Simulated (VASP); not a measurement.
TiAu:

```xyz
2
Lattice="3.2540 0.0000 0.0000 0.0000 3.2540 0.0000 0.0000 0.0000 3.2540" Properties=species:S:1:pos:R:3 pbc="T T T"
Ti    1.6270    1.6270    1.6270
Au    0.0000    0.0000    0.0000
```

Measurements of this composition are mostly on another form, of space group No. 51.

| Item | Value |
| --- | --- |
| Program | VASP 6.6.1 |
| Task | relaxation of cell and atoms |
| Functional | PBEsol |
| Potentials or basis | VASP PAW PBE potentials, release 64 (Ti_sv, Au) |
| Cutoff | 600 eV |
| k mesh | 14 × 14 × 14 |
| Occupations | gaussian, width 0.1 eV |
| Spin | no spin polarisation |

At the start: pressure -5.1 GPa; volume 17.23 Å³/atom.

Task: How do energy, volume and symmetry change on relaxing?

Result: Over 4 steps the energy falls by 9.6 meV/atom and the volume is 16.64 Å³/atom (-3.4 %); space group Pm-3m (No. 221, to 0.05 Å).

The path:
| step | energy change (eV) | largest force (eV/Å) | pressure (GPa) | volume (Å³) |
| --- | --- | --- | --- | --- |
| 1 | 0.0000 | 0.0000 | -5.08 | 34.46 |
| 2 | 0.0168 | 0.0000 | 8.12 | 31.80 |
| 3 | -0.0191 | 0.0000 | -0.06 | 33.30 |
| 4 | -0.0191 | 0.0000 | 0.02 | 33.28 |

Final structure:
```cif
data_structure
_symmetry_space_group_name_H-M 'P 1'
_symmetry_Int_Tables_number 1
_cell_length_a 3.2165
_cell_length_b 3.2165
_cell_length_c 3.2165
_cell_angle_alpha 90.000
_cell_angle_beta 90.000
_cell_angle_gamma 90.000
_cell_volume 33.28
loop_
_atom_site_label
_atom_site_type_symbol
_atom_site_fract_x
_atom_site_fract_y
_atom_site_fract_z
_atom_site_occupancy
Ti1 Ti 0.50000 0.50000 0.50000 1
Au1 Au 0.00000 0.00000 0.00000 1
```

Caveat: the PAW data sets were made with another functional, which shifts forces and pressure a little.

Time and hardware: the PBEsol cell relaxation behind this (2 atoms in its input) took 4.3 min (wall time) on one MPI rank of Intel Xeon 6975P-C (Granite Rapids). Command: `mpirun -np 1 vasp_std > vasp.out`. The host was shared with other jobs.
